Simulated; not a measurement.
# Ru: other elements on the same sites

Theory: DFT r2SCAN, scalar-relativistic, plane waves, PAW. (500 eV cutoff, 18×18×10 k-mesh, Gaussian smearing of 0.10 eV, no spin polarisation)

The relaxed crystal:

```
CELL_PARAMETERS angstrom
2.70246 0.00000 0.00000
-1.35123 2.34040 0.00000
0.00000 0.00000 4.26584
ATOMIC_POSITIONS crystal
Ru 0.33333 0.66667 0.25000
Ru 0.66667 0.33333 0.75000
```

Each substitution replaces an element on all its sites; cell and atoms are then relaxed within the symmetry of the start. The crystals needn't be the stable forms of their compositions. Mesh and smearing follow each crystal's size and gap, and collinear spin was kept, from parallel moments, in Fe alone; the others ran without spin polarisation.

Energies of formation count from the elements' standard states in the same functional (gases as molecules, bromine and mercury as crystals, carbon as graphite, phosphorus as black phosphorus), at zero temperature and without zero-point motion.

With moments and this functional the run may sit in a state above the lowest one. Spin-orbit coupling is left out, which matters for the bands and energies of heavy elements.

Q: Rank these by volume per atom, smallest first.
A. Hf (Ru→Hf)
B. Ru (the start)
C. Zr (Ru→Zr)
D. Mo (Ru→Mo)
E. Ti (Ru→Ti)
F. Fe (Ru→Fe)
G. Os (Ru→Os)

A: F (12.26 Å³), B (13.49 Å³), G (14.01 Å³), D (15.98 Å³), E (17.30 Å³), A (22.35 Å³), C (23.51 Å³).

Q: Rank them by formation energy in this structure, most negative first. Some lie within 10 meV/atom of each other, which is a tie at this accuracy.
A. Os (Ru→Os)
B. Ti (Ru→Ti)
C. Hf (Ru→Hf)
D. Mo (Ru→Mo)
E. Fe (Ru→Fe)
F. Ru (the start)
G. Zr (Ru→Zr)

A: C (-0.001 eV/atom), G (-0.001 eV/atom), B (0.000 eV/atom), F (0.003 eV/atom), A (0.003 eV/atom), E (0.168 eV/atom), D (0.499 eV/atom).

Time and hardware: 14 of the runs behind this took 8.1 s to 4 min of wall time each (median 48 s), on 1 to 4 threads of various Arm Neoverse and Intel Xeon processors (where recorded). Launch command of the longest: `dft run input.yaml --threads 1 --pin off --max-ram 2560MiB --backend cpu --events-out ev --progress --plain --runs-dir out`. Some hosts were shared, and the program was a development build.
